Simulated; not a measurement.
**MnGe: a prediction, then the measurements**

Theory: DFT PBE, scalar-relativistic, plane waves, PAW.

Plane waves to 420 eV, a k mesh through Γ of 8×8×8 on the computed 8-atom cell and Gaussian smearing (0.10 eV); collinear spin from starting moments 2.31 2.31 2.31 2.31 0 0 0 0 μB.

Relaxed structure, symmetry kept:

```
CELL_PARAMETERS angstrom
4.75765 0.00000 0.00000
0.00000 4.75765 0.00000
0.00000 0.00000 4.75765
ATOMIC_POSITIONS crystal
Mn 0.63652 0.13652 0.36348
Mn 0.13652 0.36348 0.63652
Mn 0.36348 0.63652 0.13652
Mn 0.86348 0.86348 0.86348
Ge 0.34296 0.84296 0.65704
Ge 0.84296 0.65704 0.34296
Ge 0.65704 0.34296 0.84296
Ge 0.15704 0.15704 0.15704
```

```
Space group                                                       : P2_13 (No. 198)
Volume per atom                                                   : 13.46 Å³
Formation energy from the elements' standard states (uncorrected) : -0.099 eV/atom
Kohn–Sham band gap                                                : none (metal)
Density of states at the Fermi level                              : 2.53 states/eV per cell
Löwdin character within 0.5 eV of the Fermi level                 : Mn 3d 86 %, Ge 4p 9 %
Bader charges (e)                                                 : Mn (4 in the cell) 0.30, Ge (4 in the cell) -0.30
Total moment                                                      : 8.00 μB per cell
Site moments (μB; atoms counted from 1 over the whole cell)       : Mn (atom 1) 2.10, Mn (atom 2) 2.10, Mn (atom 3) 2.10, Mn (atom 4) 2.10, Ge (atom 5) -0.10, Ge (atom 6) -0.10, Ge (atom 7) -0.10, Ge (atom 8) -0.10
```

Only this magnetic start was tried.

**Measured values to compare with.**

From “Magnetic, thermodynamic, and electrical transport properties of the noncentrosymmetric B20 germanides MnGe and CoGe”, 2014, arxiv:1407.2968, for a bulk crystal of MnGe: lattice constant a 4.797 ± 0.004 Å.

A measured lattice constant a of MnGe is 4.797 Å (the paper above); the calculated 4.758 Å misses it by -0.8 %. 3 values of this kind are on record (4.7805 to 4.797 Å); this one was drawn at random among those near their median, those with a stated uncertainty first. The calculation is for 0 K without zero-point motion.

Run times: 9 of the runs behind this (inputs of 2 to 29 atoms) needed 1.4 s to 8.4 min of wall time each (median 3.1 min), on 1 to 10 threads of various Arm Neoverse and Intel Xeon processors (where recorded). Among them: PBE relaxation (5 runs), 2.7 to 4.5 min each on 2 threads; PBE cell relaxation, 8.4 min on 2 threads. Launch command of the longest: `dft run input.yaml --threads 2 --pin off --max-ram 5120MiB --backend cpu --events-out ev --progress --plain --runs-dir out`. The times give a sense of scale, and aren't a controlled comparison. Some hosts were shared, so the times are rough. The program was a development build.
